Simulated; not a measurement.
# 181Ta nuclear quadrupole resonance in TaNO

Cell: a structure deposited in the COD, taken as it stands.

```
CELL_PARAMETERS angstrom
6.49310 -1.94545 0.00000
6.49310 1.94545 0.00000
-2.01263 0.00000 6.41719
ATOMIC_POSITIONS crystal
Ta 0.60240 0.60240 0.20630
Ta 0.39760 0.39760 0.79370
Ta 0.31100 0.31100 0.19420
Ta 0.68900 0.68900 0.80580
N 0.75860 0.75860 0.14750
N 0.24140 0.24140 0.85250
N 0.44580 0.44580 0.13720
N 0.55420 0.55420 0.86280
O 0.13470 0.13470 0.21090
O 0.86530 0.86530 0.78910
O 0.35860 0.35860 0.49310
O 0.64140 0.64140 0.50690
```

Atoms are numbered from 1 in the order listed; like atoms form one site, named after its first atom.

Computed with an electronic-structure code: DFT, PBE, plane waves and PAW (field gradients read without the response of the frozen cores, which leaves them typically 4 to 6 % off), scalar-relativistic, 420 eV cutoff, Γ-centred 7×7×4 k-points, Fermi–Dirac smearing 0.02 eV.

181Ta: I = 7/2, Q = 3170 mb (year-2017 value). Static lattice, zero field.

(1) At which frequencies do the 181Ta NQR lines lie?

## Answers

(1) For I = 7/2 and η = 0 the lines are |C_Q|/14 times 1, 2 and 3; η shifts the lowest up most. At large η the states mix, and weaker lines appear at sums of the main ones; lines under 5 % of the strongest are left out.

```csv
site,atoms,V_zz (10²¹ V/m²),C_Q (MHz),η,line frequencies (MHz)
Ta1,"1, 2",-6.87,-526,0.31,"48.6, 72.1, 111.7"
Ta3,"3, 4",12.29,942,0.65,"122.4, 132.1, 192.9, 254.6"
```

At this cell the principal stresses reach 7 GPa in size with PBE, which can matter for small gradients. The largest force is 0.5 eV/Å, so the atoms aren't at the calculated equilibrium and relaxing them would move these values. Without spin–orbit coupling the gradients at and beside Ta can be off by some per cent, at some sites by more.

The run took 35 s of wall time (35 s of CPU time) and 0.73 GiB at its peak, on 1 thread of Intel Xeon Platinum 8488C (Sapphire Rapids) (x86_64; 16 cores open to the job, memory cap 3.0 GiB, no GPU), a shared host with a load of 0.5 a core.
